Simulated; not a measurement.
BiO:

```
CELL_PARAMETERS angstrom
1.99990 1.15464 3.12233
-1.99990 1.15464 3.12233
0.00000 -2.30928 3.12233
ATOMIC_POSITIONS crystal
Bi 0.00727 0.00727 0.00727
O 0.26773 0.26773 0.26773
```

The cell comes from a database or a generator and needn't be the stable form of this composition.

| Quantity | Value |
| --- | --- |
| Program | unnamed code |
| Task | relaxation of cell and atoms |
| Functional | PBEsol0 |
| Potentials or basis | built-in PAW |
| Cutoff | 420 eV (not typed: the program's choice for these potentials) |
| k mesh | 4 × 4 × 4 |
| Occupations | fermi-dirac, width 0.05 eV |
| Spin | no spin polarisation |

At the start: volume 21.63 Å³/atom.

Q: How do energy, volume and symmetry change on relaxing?

A: It ends after 8 steps and the volume is 20.43 Å³/atom (-5.6 %); space group R3m (No. 160, to 0.05 Å).

Step by step:
| step | energy change (eV) | largest force (eV/Å) | volume (Å³) |
| --- | --- | --- | --- |
| 1 | 0.0000 | 0.0763 | 43.26 |
| 2 | -0.0099 | 0.0049 | 38.72 |
| 3 | -0.0442 | 0.0370 | 41.06 |
| 4 | -0.0448 | 0.0233 | 40.98 |
| 5 | -0.0452 | 0.0025 | 40.89 |
| 6 | -0.0425 | 0.0028 | 40.89 |
| 7 | -0.0426 | 0.0029 | 40.86 |
| 8 | -0.0425 | 0.0028 | 40.86 |

Final structure:
```
Bi O
1.0
     1.95325    1.12771    3.09156
    -1.95325    1.12771    3.09156
     0.00000   -2.25542    3.09156
Bi O
1 1
Direct
  0.00999 0.00999 0.00999
  0.26501 0.26501 0.26501
```

Caveat: the k mesh is coarse (spacing up to 0.48 Å⁻¹), so the values aren't converged, least of all with exact exchange; the plane-wave basis is chosen anew once the cell has moved, so the energies of steps on either side of that aren't comparable; an odd number of electrons without spin polarisation forces a metal; a magnetic or distorted state may lie lower; the PAW data sets come from PBE, with cores solved anew for the run's functional, which leaves a small shift of forces and pressure.

Timing: the PBEsol0 cell relaxation behind this (2 atoms in its input) took 1.8 min (wall time) on one NVIDIA H100 GPU, with 2 threads of AMD EPYC 7R13 (Zen 3). The host was shared with other jobs. The program was a development build.
